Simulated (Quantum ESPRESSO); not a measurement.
# CuI (Marshite) (F-43m) in Quantum ESPRESSO: equation of state, part 2 of 2

Quantum ESPRESSO 7.5. Earlier steps stand in the parts before.

## (7) Single point, PBE, 28.97 Å³/atom

Input file pw.in:

```
&CONTROL
  calculation = 'scf'
  prefix = 'pwscf'
  outdir = './tmp'
  pseudo_dir = './pseudo'
  tprnfor = .true.
  tstress = .true.
  disk_io = 'nowf'
/
&SYSTEM
  ibrav = 0
  nat = 2
  ntyp = 2
  ecutwfc = 55
  ecutrho = 440
  nbnd = 15
  occupations = 'smearing'
  smearing = 'fd'
  degauss = 0.00367493
/
&ELECTRONS
  conv_thr = 4d-10
  electron_maxstep = 120
  mixing_beta = 0.5
/
ATOMIC_SPECIES
I    126.9045 I.pbe-n-kjpaw_psl.0.2.UPF
Cu    63.5460 Cu.paw.z_11.ld1.psl.v1.0.0-low.upf
CELL_PARAMETERS angstrom
   0.0000000000    3.0713927327    3.0713927327
   3.0713927327    0.0000000000    3.0713927327
   3.0713927327    3.0713927327    0.0000000000
ATOMIC_POSITIONS crystal
I      0.0000000000    0.0000000000    0.0000000000
Cu     0.7500000000    0.7500000000    0.7500000000
K_POINTS automatic
8 8 8 0 0 0
```

Potentials or basis: SSSP 1.3 efficiency PBE.

Run with:

```sh
OMP_NUM_THREADS=1 pw.x -in pw.in > pw.out
```

pw.out:

```text
This program is part of the open-source Quantum ESPRESSO suite
     for quantum simulation of materials; please cite
         "P. Giannozzi et al., J. Phys.:Condens. Matter 21 395502 (2009);
         "P. Giannozzi et al., J. Phys.:Condens. Matter 29 465901 (2017);
         "P. Giannozzi et al., J. Chem. Phys. 152 154105 (2020);
     in publications or presentations arising from this work. More details at

     file Cu.paw.z_11.ld1.psl.v1.0.0-low.upf: wavefunction(s)  4S 3D renormalized
     Message from routine setup:
     using ibrav=0 with symmetry is DISCOURAGED, use correct ibrav instead

     G-vector sticks info
     --------------------
     sticks:   dense  smooth     PW     G-vecs:    dense   smooth      PW
     Sum        2053    1027    313                61143    21595    3527

     Using Slab Decomposition

     bravais-lattice index     =            0
     lattice parameter (alat)  =       8.2082  a.u.
     unit-cell volume          =     391.0503 (a.u.)^3
     number of atoms/cell      =            2
     number of atomic types    =            2
     number of electrons       =        18.00
     number of Kohn-Sham states=           15
     kinetic-energy cutoff     =      55.0000  Ry
     charge density cutoff     =     440.0000  Ry
     scf convergence threshold =      4.0E-10
     mixing beta               =       0.5000
     number of iterations used =            8  plain     mixing
     Exchange-correlation= SLA  PW   PBX  PBC
                           (   1   4   3   4   0   0   0)

     celldm(1)=   8.208224  celldm(2)=   0.000000  celldm(3)=   0.000000
     celldm(4)=   0.000000  celldm(5)=   0.000000  celldm(6)=   0.000000

     crystal axes: (cart. coord. in units of alat)
               a(1) = (   0.000000   0.707107   0.707107 )
               a(2) = (   0.707107   0.000000   0.707107 )
               a(3) = (   0.707107   0.707107   0.000000 )

     reciprocal axes: (cart. coord. in units 2 pi/alat)
               b(1) = ( -0.707107  0.707107  0.707107 )
               b(2) = (  0.707107 -0.707107  0.707107 )
               b(3) = (  0.707107  0.707107 -0.707107 )

     PseudoPot. # 1 for I  read from file:
     I.pbe-n-kjpaw_psl.0.2.UPF
     Pseudo is Projector augmented-wave + core cor, Zval =  7.0
     Generated using "atomic" code by A. Dal Corso  v.5.0.99 svn rev. 10869
     Shape of augmentation charge: PSQ
     Using radial grid of 1247 points,  4 beta functions with:
                l(1) =   0
                l(2) =   0
                l(3) =   1
                l(4) =   1
     Q(r) pseudized with 0 coefficients

     PseudoPot. # 2 for Cu read from file:
     Cu.paw.z_11.ld1.psl.v1.0.0-low.upf
     Pseudo is Projector augmented-wave + core cor, Zval = 11.0
     Generated using &quot;atomic&quot; code by A. Dal Corso  v.6.3MaX
     Shape of augmentation charge: PSQ
     Using radial grid of 1199 points,  6 beta functions with:
                l(1) =   0
                l(2) =   0
                l(3) =   1
                l(4) =   1
                l(5) =   2
                l(6) =   2
     Q(r) pseudized with 0 coefficients

     atomic species   valence    mass     pseudopotential
     I                 7.00   126.90450     I ( 1.00)
     Cu               11.00    63.54600     Cu( 1.00)

     24 Sym. Ops. (no inversion) found

   Cartesian axes

     site n.     atom                  positions (alat units)
         1        I      tau(   1) = (   0.0000000   0.0000000   0.0000000  )
         2        Cu     tau(   2) = (   1.0606602   1.0606602   1.0606602  )

     number of k points=    29  Fermi-Dirac smearing, width (Ry)=  0.0037
                       cart. coord. in units 2pi/alat
        k(    1) = (   0.0000000   0.0000000   0.0000000), wk =   0.0039062
        k(    2) = (   0.0883883   0.0883883  -0.0883883), wk =   0.0312500
        k(    3) = (   0.1767767   0.1767767  -0.1767767), wk =   0.0312500
        k(    4) = (   0.2651650   0.2651650  -0.2651650), wk =   0.0312500
        k(    5) = (  -0.3535534  -0.3535534   0.3535534), wk =   0.0156250
        k(    6) = (   0.1767767   0.0000000   0.0000000), wk =   0.0234375
[... 21 lines left out ...]
        k(   28) = (  -0.7071068   0.1767767  -0.0000000), wk =   0.0468750
        k(   29) = (  -0.7071068   0.3535534   0.0000000), wk =   0.0234375

     Dense  grid:    61143 G-vectors     FFT dimensions: (  60,  60,  60)

     Smooth grid:    21595 G-vectors     FFT dimensions: (  40,  40,  40)

     Initial potential from superposition of free atoms

     starting charge      17.9997, renormalised to      18.0000
     Starting wfcs are   13 randomized atomic wfcs +    2 random wfcs

     Self-consistent Calculation

     iteration #  1     ecut=    55.00 Ry     beta= 0.50
     Davidson diagonalization with overlap
     ethr =  1.00E-02,  avg # of iterations =  4.6

     Threshold (ethr) on eigenvalues was too large:
     Diagonalizing with lowered threshold

     Davidson diagonalization with overlap
     ethr =  1.87E-04,  avg # of iterations =  2.6

     total energy              =    -592.01330576 Ry
     estimated scf accuracy    <       0.03466823 Ry
[... 50 lines left out ...]
     iteration #  9     ecut=    55.00 Ry     beta= 0.50
     Davidson diagonalization with overlap
     ethr =  4.72E-11,  avg # of iterations =  2.0

     End of self-consistent calculation

          k = 0.0000 0.0000 0.0000 (  2733 PWs)   bands (ev):

    -8.5175   1.8497   1.8497   1.8497   3.6581   3.6581   5.3444   5.3444
     5.3444   6.3519  10.1782  10.1782  10.1782  13.7465  14.8752

          k = 0.0884 0.0884-0.0884 (  2698 PWs)   bands (ev):
[... 16 lines left out ...]
    -8.0228  -0.0454   1.8607   1.8607   3.6933   3.6933   3.7386   4.6972
     4.6972   7.4030  10.7106  10.7106  12.6987  14.5062  16.2655

          k = 0.1768 0.0000 0.0000 (  2701 PWs)   bands (ev):

    -8.4300   1.5133   1.8295   1.8295   3.6277   3.6729   4.8282   5.0723
     5.0723   7.3406   9.5563  10.7175  10.7175  13.2953  15.0407

          k = 0.2652 0.0884-0.0884 (  2702 PWs)   bands (ev):
[... 21 lines left out ...]
    -8.1781   0.6203   1.6697   1.8841   3.6253   3.6858   4.0514   4.5042
     4.9671   8.0509  10.4938  10.8855  11.0074  13.4999  15.0377

          k = 0.0000-0.1768 0.1768 (  2705 PWs)   bands (ev):

    -8.3522   1.1949   1.7712   1.8773   3.6286   3.6696   4.4680   4.8025
     5.1926   7.6700   9.9249  10.5478  10.9210  13.4678  14.3506

          k = 0.3536 0.0000 0.0000 (  2682 PWs)   bands (ev):

    -8.2069   0.8080   1.7807   1.7807   3.5650   3.7088   4.3511   4.5518
     4.5518   8.4210   8.7275  12.0330  12.0330  12.2571  15.5257

          k = 0.4419 0.0884-0.0884 (  2706 PWs)   bands (ev):
[... 11 lines left out ...]
    -7.9298   0.2911   1.1344   1.8323   3.5836   3.6629   3.8398   4.0673
     4.4693   8.5888  10.3190  11.9552  12.1537  14.0338  14.7049

          k = 0.0000-0.3536 0.3536 (  2700 PWs)   bands (ev):

    -8.0310   0.4522   1.2796   1.8735   3.6252   3.6637   3.9411   4.1007
     4.7316   8.6581  10.5191  11.0635  11.4745  13.5891  15.6474

          k = 0.5303-0.0000 0.0000 (  2694 PWs)   bands (ev):

    -7.9636   0.2002   1.7316   1.7316   3.5478   3.7446   3.9650   4.1437
     4.1437   8.1489   8.4643  13.2337  13.7247  13.7247  16.2212

          k =-0.0884-0.6187 0.6187 (  2691 PWs)   bands (ev):

    -7.8820   0.0920   1.5239   1.7340   3.5864   3.7373   3.7516   4.0522
     4.0915   8.2384   8.7256  13.0806  13.8886  14.8794  16.5898

          k = 0.0000-0.5303 0.5303 (  2686 PWs)   bands (ev):

    -7.8681   0.2515   1.1004   1.7762   3.5446   3.6946   3.7928   3.9892
     4.2233   8.4050   9.8441  12.7603  13.1138  13.6650  15.3683

          k =-0.7071 0.0000 0.0000 (  2698 PWs)   bands (ev):

    -7.8557  -0.0343   1.7111   1.7111   3.6434   3.7007   3.7593   3.9961
     3.9961   8.0866   8.1808  14.2728  14.9991  14.9991  17.4190

          k = 0.3536 0.1768 0.0000 (  2690 PWs)   bands (ev):

    -8.1557   0.6626   1.6237   1.8382   3.5932   3.7022   4.1219   4.3576
     4.7679   8.5459   9.4471  10.9266  11.8630  13.2501  15.6500

          k =-0.2652-0.4419 0.6187 (  2693 PWs)   bands (ev):
[... 16 lines left out ...]
    -7.8791   0.2973   1.1221   1.7121   3.5753   3.6689   3.7828   3.9700
     4.2554   8.9439   9.8694  11.4353  12.9193  14.2766  16.5533

          k = 0.0000-0.3536 0.5303 (  2689 PWs)   bands (ev):

    -7.9049   0.3887   1.0195   1.7622   3.5835   3.6457   3.8803   3.9295
     4.3665   9.1029  10.2564  10.9389  12.9954  13.7171  15.2978

          k =-0.7071 0.1768-0.0000 (  2696 PWs)   bands (ev):

    -7.8541   0.1228   1.3979   1.6667   3.6322   3.6344   3.7488   3.9454
     4.1372   8.7409   8.7466  12.9824  13.1824  15.3540  16.7988

          k =-0.7071 0.3536 0.0000 (  2720 PWs)   bands (ev):

    -7.8525   0.3913   0.9907   1.6228   3.6006   3.6197   3.7483   3.9050
     4.2216   9.6298   9.9483  11.3389  11.6969  15.5120  16.8564

     the Fermi energy is     5.8914 ev

!    total energy              =    -592.02816023 Ry
     total all-electron energy =    -17542.905372 Ry
     estimated scf accuracy    <          1.0E-10 Ry
     smearing contrib. (-TS)   =      -0.00000003 Ry
     internal energy E=F+TS    =    -592.02816020 Ry

     The total energy is F=E-TS. E is the sum of the following terms:
     one-electron contribution =     -70.47173409 Ry
     hartree contribution      =      52.96165098 Ry
     xc contribution           =     -86.41479658 Ry
     ewald contribution        =     -77.78347019 Ry
     one-center paw contrib.   =    -410.31981031 Ry

     convergence has been achieved in   9 iterations

     Forces acting on atoms (cartesian axes, Ry/au):

     atom    1 type  1   force =     0.00000000    0.00000000    0.00000000
     atom    2 type  2   force =     0.00000000    0.00000000    0.00000000

     Total force =     0.000000     Total SCF correction =     0.000000

     Computing stress (Cartesian axis) and pressure

          total   stress  (Ry/bohr**3)                   (kbar)     P=      -10.35
  -0.00007036  -0.00000000  -0.00000000          -10.35       -0.00       -0.00
  -0.00000000  -0.00007036   0.00000000           -0.00      -10.35        0.00
  -0.00000000   0.00000000  -0.00007036           -0.00        0.00      -10.35

=------------------------------------------------------------------------------=
   JOB DONE.
=------------------------------------------------------------------------------=
```

Run time: 31 s. Hardware: 1 thread of Arm Neoverse V1, shared host; peak memory 0.26 GiB.

Results:

```yaml
Free_energy: -8054.9535 eV
Pressure: -1.0 GPa
Band_gap_on_the_k_mesh: 1.01 eV, direct
```

Caveat: spin-orbit coupling is left out, which moves the levels of the heavy elements.

## (8) Single point, PBE, 29.53 Å³/atom

pw.in, as its differences from that of step 7:

```diff
@@ -29,5 +29,5 @@
 CELL_PARAMETERS angstrom
-   0.0000000000    3.0713927327    3.0713927327
-   3.0713927327    0.0000000000    3.0713927327
-   3.0713927327    3.0713927327    0.0000000000
+   0.0000000000    3.0909562712    3.0909562712
+   3.0909562712    0.0000000000    3.0909562712
+   3.0909562712    3.0909562712    0.0000000000
 ATOMIC_POSITIONS crystal
```

Run with:

```sh
OMP_NUM_THREADS=1 pw.x -in pw.in > pw.out
```

Run time: 32 s. Hardware: 1 thread of Arm Neoverse V1, shared host; peak memory 0.27 GiB.

It converged, with:

| Property | Result |
| --- | --- |
| Free energy | -8054.9448 eV |
| Pressure | -1.7 GPa |
| Band gap on the k mesh | 0.96 eV, direct |

Caveat: spin-orbit coupling is left out, which moves the levels of the heavy elements.

## (9) Equation of state, PBE

Potentials or basis: SSSP 1.3 efficiency PBE.

This step only gathers the single runs of the series.

Results:

```yaml
Equilibrium_volume: 28.26 Å³/atom
Bulk_modulus: 39 GPa
Pressure_derivative_of_the_bulk_modulus: 5.3
```

Energy against volume, from the lowest point:
| volume (Å³/atom) | energy (meV/atom) |
| --- | --- |
| 26.188 | 21.76 |
| 26.745 | 11.05 |
| 27.302 | 4.15 |
| 27.859 | 0.58 |
| 28.417 | 0.00 |
| 28.974 | 2.01 |
| 29.531 | 6.35 |

Caveat: the run has no spin polarisation. The run has no spin-orbit coupling, so splittings on I are missing.
